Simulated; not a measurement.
The cell is a 14-atom cell of LaZn3P3 (P6_3/mmc) from a materials database; cell and atoms were relaxed with r2SCAN. It is hexagonal, P6_3/mmc (No. 194); conventional cell a = 4.048 Å, c = 20.193 Å, 20.47 Å³ an atom. Around La lie 6 P at 2.96 Å; around Zn lie 3 P at 2.34 Å; around Zn lie 4 P at 2.39–2.48 Å; around P lie 3 Zn at 2.48 Å and 3 La at 2.96 Å; around P lie 5 Zn at 2.34–2.39 Å.

3 runs of a PAW code on this cell differ in the functional (and in the settings that go with it). Levels are in eV from each run's valence top; v1 is the last filled band, c1 the first empty one.

Run A, mean stress +0.7 GPa (compression positive):
```tsv
point	v2	v1	c1	c2
Γ	0.00	0.00	2.44	2.58
M	-1.29	-1.15	1.27	1.49
K	-1.82	-1.82	2.97	2.97
```

Run B, mean stress +0.9 GPa (compression positive):
```tsv
point	v2	v1	c1	c2
Γ	0.00	0.00	1.78	1.94
M	-1.28	-1.13	0.63	0.84
K	-1.78	-1.78	2.31	2.31
```

Run C, mean stress +1.1 GPa (compression positive):
```tsv
point	v2	v1	c1	c2
Γ	0.00	0.00	1.01	1.05
M	-1.21	-1.03	0.20	0.40
K	-1.59	-1.59	1.52	1.52
```

Q: Match the runs to PBE, HSE06, PBE0.

A: A is PBE0, B is HSE06, C is PBE. In order of the gap: PBE 0.20, HSE06 0.63, PBE0 1.27 eV.

The values are computed, spin-unpolarised, and not measurements.

Spin-orbit coupling is left out.

The stress of a hybrid is loosely converged in these runs.

The meshes of the hybrids are coarse, so their gaps aren't converged to the digits shown.

Wall time of the runs with 14 atoms in the input: PBE band structure, 44 s; PBE relaxation, 44 s; r2SCAN relaxation, 60 s; HSE06 single point, 4.8 min; PBE0 single point, 4.9 min. They ran on one NVIDIA H100 GPU, with 2 threads of AMD EPYC 7R13 (Zen 3). This isn't a like-for-like benchmark. The hosts were shared with other jobs. The program was a development build.
